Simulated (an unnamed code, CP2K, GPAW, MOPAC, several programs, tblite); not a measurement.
Many methods on one cell: Ta2O5 (Cmmm)

Ta2O5 (Cmmm) from a database of computed structures, relaxed with r2SCAN in the unnamed code, was computed with several methods. Space group Cmmm (No. 65), orthorhombic; conventional cell a = 3.838 Å, b = 13.034 Å, c = 3.858 Å, 13.78 Å³ an atom. Around Ta lie 6 O at 1.90–2.21 Å; around O lie 2 Ta at 1.93 Å; around O lie 3 Ta at 1.99–2.21 Å; around O lie 2 Ta at 1.90 Å. The values are computed, spin-unpolarised, and not measurements.

```xyz
7
Lattice="3.8378 0.0000 -0.0299 0.0000 3.8579 0.0000 -1.8681 0.0000 6.5317" Properties=species:S:1:pos:R:3 pbc="T T T"
Ta    0.9997    0.0000    5.1501
Ta    0.9701    0.0000    1.3517
O     1.0001    1.9289    5.1991
O     0.9696    1.9289    1.3027
O    -0.9152    0.0000    5.6784
O     2.8850    0.0000    0.8234
O     0.9849    0.0000    3.2509
```

Gaps and times are for a single point on this cell; volume and bulk modulus come from each method's own relaxation or energy curve at fixed shape, which is too stiff where a cell has free coordinates or axes. Times are rough, from shared hosts (Arm Neoverse V2), and each method has its own mesh and cell size. A dagger marks a closed or tiny gap in a crystal that DFT finds insulating: a failure of the method or a wrong SCF state. A double dagger marks a value from a curve with shape and coordinates held. The energy curve of PM7 (MOPAC) is jagged, so its SCF state, and with it the gap, is in doubt. PM6 (MOPAC), PM7 (MOPAC), GFN1-xTB (tblite), GFN2-xTB (tblite) treat a cluster of cells at its zone centre, which samples few k points: where these miss a band edge, the gap comes out too large for that reason alone. Gaps from k meshes are read at a limited set of points (mesh, symmetry points, PBE's band edges), so each method's own least gap may be somewhat smaller. xTB and the PM methods were fitted mostly to molecules, and can miss a solid's gap by electronvolts. Minimal bases can be far off for gaps. GLLB-SC's gap includes the derivative discontinuity. d marks a direct gap, i an indirect one (no mark: not told apart), a dash a value that wasn't computed or didn't pass its checks.

```csv
method,kind,gap (eV),own volume (Å³/atom),bulk modulus (GPa),atoms computed,processor time
"light PBE (260 eV, its own mesh)",light plane-wave,2.30 i,–,–,7,3.1 s
GFN1-xTB (tblite),tight binding,0.83,13.13‡,87‡,126,–
PBE/SZV (CP2K),small basis,1.09 i,14.20‡,215‡,7,–
PM7 (MOPAC),semi-empirical,0.01†,–,–,126,–
PBE,semilocal,2.27 i,14.10,220‡,7,25 s
GFN2-xTB (tblite),tight binding,0.00†,–,–,126,–
PM6 (MOPAC),semi-empirical,6.36,–,–,126,–
PBE/DZVP (CP2K),small basis,2.14 i,13.82‡,223‡,7,–
GLLB-SC (GPAW),model potential,4.49,–,–,7,–
r2SCAN,semilocal,2.69 i,13.78,241‡,7,65 s
```

Against r2SCAN (2.69 eV) and with closed or daggered gaps left aside, the nearest gap at the points sampled is that of light PBE (260 eV, its own mesh) (-0.38 eV) and the farthest that of PM6 (MOPAC) (+3.68 eV). r2SCAN is only a yardstick of convenience: semilocal gaps usually lie below measured ones, which GLLB-SC and hybrids aim to mend.

Volumes against r2SCAN's: PBE +2.3 %.

No spin-orbit coupling is included; it can move band edges with weight on the heavy atoms by tenths of an eV.
